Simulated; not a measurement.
**LuSe: pressure against volume**

The task here is to estimate one member of a computed series from the others.

Program: an electronic-structure code. Level of theory: DFT PBE, scalar-relativistic. These are calculated values, not measurements.

## The system as given

It takes space group Fm-3m (No. 225, cubic). Conventional cell: a = 5.576 Å, b = 5.576 Å, c = 5.576 Å, α = 90.00°, β = 90.00°, γ = 90.00°. Lu (site symmetry m-3m) is surrounded by 6 Se at 2.79 Å. Se (site symmetry m-3m) has 6 Lu at 2.79 Å as nearest neighbours.

As a file:

```
CELL_PARAMETERS angstrom
0.00000 2.78800 2.78800
2.78800 0.00000 2.78800
2.78800 2.78800 0.00000
ATOMIC_POSITIONS crystal
Lu 0.00000 0.00000 0.00000
Se 0.50000 0.50000 0.50000
```

The structure is an experimental refinement, used without relaxation.

Atoms are numbered in the order of the input: Lu1, Se2.

The first run:

input.yaml

```yaml
crystal:
  lattice:
    - [0.0, 2.7315702204, 2.7315702204]
    - [2.7315702204, 0.0, 2.7315702204]
    - [2.7315702204, 2.7315702204, 0.0]
  atoms:
    - { symbol: Lu, position: [0.0, 0.0, 0.0] }
    - { symbol: Se, position: [0.5, 0.5, 0.5] }
kpoints:
  mp_grid: { grid: [9, 9, 9] }
scf:
  occupations: { method: fermi_dirac, width: 0.02 }
hamiltonian:
  xc: pbe
  pseudopotentials: { kind: all_electron, lapw: { basis_error: 0.001 } }
output:
  forces: true
  stress: true
  eigenvalues: true
```

The run is started by

```
$ dft run input.yaml --threads 1 --pin off --max-ram 2048MiB --backend cpu --events-out ev --progress --plain --runs-dir out
```

Among the steps run: Volume × 0.9405, LAPW; Volume × 0.9405, PAW; Volume × 0.9405, crystal datasets; Volume × 0.97, LAPW; Volume × 0.97, PAW; Volume × 1.03, LAPW; Volume × 1.03, PAW; Volume × 1.06, LAPW; Volume × 1.06, PAW; Volume × 1.06, crystal datasets.

One table of the session follows, with a row left open; its other results are not shown here.

It belongs to the step «Fits». 

```
          method  volume (Å³/atom)  pressure (GPa)
            LAPW            20.382            9.71
            LAPW            21.021            6.13
            LAPW            21.671            3.02
            LAPW            22.321            0.38
            LAPW            22.971           -1.84
             PAW            20.382            9.70
             PAW            21.021            6.12
             PAW            21.671            3.01
             PAW            22.321               ?
             PAW            22.971           -1.85
crystal datasets            20.382            9.71
crystal datasets            21.671            3.02
crystal datasets            22.971           -1.84
```

Q: Estimate the row for PAW, 22.321 from the others.

As computed: pressure (GPa): 0.37. In the column «pressure (GPa)» it lies between crystal datasets, 22.971 (-1.84) and LAPW, 22.321 (0.38).

To keep in mind: Warnings in the runs' records: gradients without spin orbit, crystal datasets made.

Run times: 13 timed runs behind this (inputs of 2 atoms) needed 5.2 to 36 s of wall time each (median 17 s), on one thread (processor not recorded). The program was a development build.
